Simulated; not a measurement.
## CdPtF₆, a database entry at a rescaled volume

```
F Cd Pt
1.0
     5.09564    0.00000    0.00000
    -2.54782    4.41295    0.00000
    -2.54782    1.47098    4.85303
F Cd Pt
6 1 1
Cartesian
  -0.9580 1.5328 3.8193
  1.6994 2.8169 3.8193
  -0.7414 4.4762 3.8193
  0.9580 4.3512 1.0337
  -1.6994 3.0670 1.0337
  0.7414 1.4077 1.0337
  0.0000 2.9420 2.4265
  0.0000 0.0000 0.0000
```

Single point with r2SCAN, no spin polarisation. Cutoff 500 eV, PAW datasets, 6×6×6 Γ-centred k mesh, fermi-dirac filling (width 0.0442 eV).

What is the formation energy?

-1.89 eV an atom against the elements' usual phases (free molecules for gases, crystals otherwise, with no correction for O₂ or N₂), so it is bound against them; other compounds may still compete. Relaxing would lower it.

Metal or insulator? Give the gap.

The gap is 3.00 eV, direct at the points sampled. A semilocal functional usually gives too small a gap.

What do density and ELF say about some of the short contacts?

F–Pt at 1.90 Å: least valence density 0.98 e/Å³ and ELF 0.20 there. F–Cd at 2.20 Å: least valence density 0.40 e/Å³ and ELF 0.08 there. Both are smooth PAW fields, read partly inside the augmentation spheres.

What does the stress say?

The pressure is 8.3 GPa (compression positive), so with the atoms held at these fractions the cell would first expand; the forces are large, so a full relaxation may end otherwise.

Origin: a database entry at a rescaled volume. Caveats: no spin-orbit coupling, which can shift this gap by tenths of an eV.

Cost: the run behind this (8 atoms in its input) took 81 s of wall time on one thread of Intel Xeon Platinum 8488C (Sapphire Rapids). Command: `dft run input.yaml --threads 1 --pin off --max-ram 2560MiB --backend cpu --events-out ev --progress --plain --runs-dir out`. The host was shared, and the program was a development build.
